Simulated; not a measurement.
CuO:

```
Cu O
1.0
     1.99097   -2.15355    0.00000
     1.99097    2.15355    0.00000
     0.00000    0.00000    5.15593
Cu O
2 2
Direct
  0.50000 0.00000 0.00000
  0.00000 0.50000 0.50000
  0.50000 0.50000 0.25000
  0.50000 0.50000 0.75000
```

Measurements of this composition are mostly on another form, of space group No. 15.

```yaml
Program: an electronic-structure code
Task: relaxation of cell and atoms
Functional: PBEsol
Potentials_or_basis: built-in PAW
Cutoff: "420 eV (not typed: the program's choice for these potentials)"
k_mesh: 9 × 9 × 5
Occupations: fermi-dirac, width 0.05 eV
Spin: no spin polarisation
Hubbard_terms: Cu d U = 3 eV
```

At the start: volume 11.05 Å³/atom.

Problem. Where does the relaxation end?

Solution. It ends after 10 steps and the volume is 10.76 Å³/atom (-2.6 %); space group P4_2/mmc (No. 131, to 0.05 Å).

The path:
```csv
step,energy change (eV),largest force (eV/Å),volume (Å³)
1,0.0000,0.0000,44.21
2,-0.0161,0.0000,43.62
3,-0.0246,0.0000,42.97
4,-0.0251,0.0000,43.07
5,-0.0252,0.0000,43.06
6,-0.0218,0.0000,43.06
7,-0.0222,0.0000,43.04
8,-0.0222,0.0000,43.04
9,-0.0223,0.0000,43.04
10,-0.0223,0.0000,43.04
```

Final structure:
```yaml
crystal:
  lattice:
    - [2.04559, -2.06086, 0.00000]
    - [2.04559, 2.06086, 0.00000]
    - [0.00000, 0.00000, 5.10522]
  atoms:
    - { symbol: Cu, position: [0.50000, 0.00000, 0.00000] }
    - { symbol: Cu, position: [0.00000, 0.50000, 0.50000] }
    - { symbol: O, position: [0.50000, 0.50000, 0.25000] }
    - { symbol: O, position: [0.50000, 0.50000, 0.75000] }
```

Caveat: the plane-wave basis is chosen anew once the cell has moved, so the energies of steps on either side of that aren't comparable; the pressure holds a Pulay correction of +0.7 GPa for the finite cutoff; the run has no spin polarisation; U without spin polarisation on a metal has little footing; the PAW data sets come from PBE, with cores solved anew for the run's functional, which leaves a small shift of forces and pressure.

The PBEsol+U cell relaxation behind this (4 atoms in its input) took 2.1 min of wall time on 2 threads of Intel Xeon at 2.5 GHz (Skylake/Cascade Lake), with a peak memory of 0.46 GiB. Launch command: `dft run input.yaml --threads 2 --pin off --max-ram 5632MiB --backend cpu --events-out ev --progress --plain --runs-dir out`. The host was shared, and the program was a development build.
